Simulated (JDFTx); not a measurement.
# In2Pt (Damiaoite) under changes of volume

One of the cells (21.479 Å³/atom); the others are scaled copies at fixed shape and fractional positions:

```
Pt In
1.0
     0.00000    3.18200    3.18200
     3.18200    0.00000    3.18200
     3.18200    3.18200    0.00000
Pt In
1 2
Direct
  0.00000 0.00000 0.00000
  0.75000 0.75000 0.75000
  0.25000 0.25000 0.25000
```

- Program: JDFTx 1.7.0 (patched build)
- Functional: PBEsol
- Potentials or basis: PseudoDojo-SR-PBEsol-0.4.1-standard with smoothed tails
- Cutoff: 1143 eV
- Density cutoff: 9143 eV
- k mesh: 7 × 7 × 7
- Occupations: fermi-dirac, width 0.05 eV
- Spin: no spin polarisation

```csv
volume (Å³/atom),energy over the lowest point (meV/atom),pressure (GPa)
20.190,37.16,8.9
20.620,17.33,5.8
21.049,5.23,3.1
21.479,0.00,0.7
21.908,0.85,-1.4
22.338,?,?
22.767,18.06,-4.9
```

Task: What does the run at 22.338 Å³/atom give?

Result: Energy over the lowest point 7.08 meV/atom; pressure -3.3 GPa.

Worked out: A Birch-Murnaghan fit of order 3 (a polynomial in V^(-2/3)) to the other rows has its minimum at 21.63 Å³/atom with B0 = V·E''(V) = 109 GPa and B' = 5.1. It gives 7.08 meV/atom at 22.338 Å³/atom, against the run's 7.08, and -dE/dV = -3.2 GPa, against -3.3.

Energies are extrapolated to zero smearing.

Time and hardware: 7 timed runs behind this (PBEsol equation of state; inputs of 3 atoms) needed 2.6 to 3.2 min of wall time each (median 2.9 min), on one thread of Intel Xeon 6975P-C (Granite Rapids). Launch command: `jdftx -c 1 -i In2Pt.in -o In2Pt.out`. The hosts were shared with other jobs, which can slow a run.
